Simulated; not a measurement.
# Stress against strain in MnO

```yaml
crystal:
  lattice:
    - [0.00000, 2.22200, 2.22200]
    - [2.22200, 0.00000, 2.22200]
    - [2.22200, 2.22200, 0.00000]
  atoms:
    - { symbol: Mn, position: [0.00000, 0.00000, 0.00000] }
    - { symbol: O, position: [0.50000, 0.50000, 0.50000] }
```

Atom numbers follow the list: Mn1, O2.

The conventional cell has a = 4.444 Å, b = 4.444 Å, c = 4.444 Å, α = 90.00°, β = 90.00°, γ = 90.00°. Mn (atom 1) is surrounded by 6 O at 2.22 Å. Around O (atom 2) lie 6 Mn at 2.22 Å.

The cell is COD entry 1514105, as deposited and not checked against the literature; nothing was relaxed.

Semilocal functionals without U often leave such compounds metallic or with too small a gap, and the real magnetic order may differ.

The magnetic state is the one reached from the start moments; no search over orders was made, so it needn't be the ground state.

Theory: DFT, PBE, all-electron LAPW, scalar-relativistic.

Settings: a Γ-centred 16×16×16 k mesh, Fermi–Dirac smearing of 0.05 eV, basis error target 0.25 meV/atom, spin-polarised from start moments Mn1 4 μB.

The strain is applied along the Cartesian axes of the cell as listed (the other components stay zero). Fractional coordinates are held (clamped ions).

σ is the change of stress from the unstrained cell, whose pressure is -0.13 GPa (positive in compression); in σ tension is positive, so slopes are stress–strain coefficients at that pressure. In a metal the k mesh adds noise.

Only quantities that a quadratic follows smoothly over the whole series are listed; rougher ones are left out.

```
εxx = εyy  σzz (GPa)  σxx (GPa)
  -0.0200      -4.44      -4.63
  -0.0100      -2.23      -2.16
   0.0000       0.00       0.00
   0.0100       2.27       1.99
   0.0300       6.28       5.80
```

Task: Fit the series and read off the stiffness at zero strain.

Result: Least-squares fits y = p0 + p1 x + p2 x² to the rows give σzz (GPa): p1 = 219, p2 = -340; σxx (GPa): p1 = 214, p2 = -700. So 2 C12 = 219 GPa and C11 + C12 = 214 GPa.

Task: One run, at εxx = εyy = 0.0200, is withheld. Predict its row.

Result: The fits give 4.28, 3.99; the run gave 4.43, 3.94.

Cost: 6 timed runs behind this (inputs of 2 atoms) needed 78 s to 2.5 min of wall time each (median 1.8 min), on one thread of Arm Neoverse V2 or Intel Xeon 6975P-C (Granite Rapids), where recorded. Launch command of the longest: `dft run input.yaml --threads 1 --pin off --max-ram 3072MiB --backend cpu --events-out ev --progress --plain --runs-dir out`. Some hosts were shared, and the program was a development build.
